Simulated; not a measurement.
Below is a relaxed structure of NbC. It was relaxed at this level from a Materials Project cell.

These are results of an electronic-structure code, DFT PBE, scalar-relativistic, plane waves, PAW, not measurements. Cutoff 420 eV, Γ-centred mesh, Gaussian smearing, no spin polarisation.

```
Nb C
1.0
     3.11902    0.00000    0.00000
    -1.55951    2.70115    0.00000
     0.00000    0.00000    5.34404
Nb C
2 2
Direct
  0.66667 0.33333 0.75000
  0.33333 0.66667 0.25000
  0.00000 0.00000 0.00000
  0.00000 0.00000 0.50000
```

Energies over the elements count from the elements' standard structures at the same level, with no fitted energy shifts.

Task: Find its symmetry and describe it.

Result: P6_3/mmc (No. 194), the anti-nickel arsenide type. Conventional cell: a = 3.119 Å, c = 5.344 Å. Around Nb lie 6 C at 2.24 Å; C is surrounded by 6 Nb at 2.24 Å.

Task: What is its formation energy per atom?

Result: −0.44 eV/atom.

Task: Is it a metal?

Result: Yes, bands cross the Fermi level on the 18×18×10 mesh.

The last run used an 18×18×10 mesh (in the run's order of axes) for its 4-atom cell and Gaussian smearing of 0.10 eV. The reference form of C is held partly by dispersion forces, which this level lacks. Symmetry constrained the relaxation, so the result can be a saddle point. Another cell of NbC relaxed alike, in Fm-3m (a cell as deposited in COD), lies 100 meV/atom lower, so this cell isn't the stable form at this level.

Wall-clock times, where recorded: PBE single point (2 runs, 4 atoms), 1.6 to 6.2 s each; PBE cell relaxation (3 runs, 2 to 4 atoms), 9 to 67 s each. They ran on one thread of Intel Xeon at 2.7 GHz. Launch command: `dft run input.yaml --threads 1 --pin off --max-ram 2560MiB --backend cpu --events-out ev --progress --plain --runs-dir out`. Each time covers all that its run computed. The hosts were shared, so the times are rough. The program was a development build.
